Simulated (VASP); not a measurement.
A run of VASP 6.6.1 is set up as follows.

The input INCAR:

```
SYSTEM = NiO2
PREC     = Accurate       ! precision mode
ENCUT    = 600            ! plane-wave cutoff, eV
EDIFF    = 1E-6           ! SCF threshold, eV
ISMEAR   = -1             ! smearing method
SIGMA    = 0.05           ! smearing width, eV
LREAL    = .False.        ! projectors in reciprocal space
LASPH    = .True.         ! aspherical terms in the spheres
NELM     = 150            ! most SCF steps
ALGO     = Fast           ! electronic algorithm
ISIF     = 3              ! what is computed and relaxed
LWAVE    = .False.        ! write WAVECAR
LCHARG   = .False.        ! write CHGCAR
ISPIN    = 2              ! spin polarisation
MAGMOM   = 1 0 0          ! initial moments
LORBIT   = 11             ! projections on sites
LMAXMIX  = 4              ! l up to which the mixer works
GGA      = PE             ! functional
IBRION   = 2              ! ionic algorithm
NSW      = 60             ! ionic steps
EDIFFG   = -0.02          ! ionic threshold
PSTRESS  = 50
```

KPOINTS

```
Automatic mesh
0
Gamma
  8 8 5
  0 0 0
```

The input POSCAR:

```
NiO2
1.0
    2.7987818650      0.0000000000      0.0000000000
   -1.3993909325      2.4238161948      0.0000000000
    0.0000000000      0.0000000000      4.6182730000
Ni O
1 2
Direct
    0.0000000000      0.0000000000      0.5000000000
    0.3333333333      0.6666666667      0.2939610000
    0.6666666667      0.3333333333      0.7060390000
```

Potentials or basis: VASP PAW PBE potentials, release 64 (Ni, O).

The run is started by

```console
$ cat potpaw_PBE.64/Ni/POTCAR potpaw_PBE.64/O/POTCAR > POTCAR
$ mpirun -np 1 vasp_std > vasp.out
```

Estimate the band gap on the k mesh.

0.86 eV, indirect (least direct gap 1.05 eV).

Estimate the relaxed volume.

9.65 Å³/atom.

Estimate the space group after relaxing (to 0.05 Å).

P-3m1 (No. 164).

What does it give for the net moment?

0.00 μB per cell.

Forces in eV/Å, atoms in the order of the input:
```
Ni   0.000  0.000  0.000
O    0.000  0.000  0.010
O    0.000  0.000 -0.010
```

Caveat: the cell is relaxed towards a set pressure, so the enthalpy falls and the energy may rise; an odd mesh through Γ misses points on the zone boundary, where band edges often lie. A hybrid or GW would open this gap; PBE tends to underestimate it.

Time and hardware: the PBE cell relaxation behind this (3 atoms in its input) needed 8.7 min (wall time) on one MPI rank of AMD EPYC 7R43 (Zen 3). The host was shared with other jobs, which can slow a run.
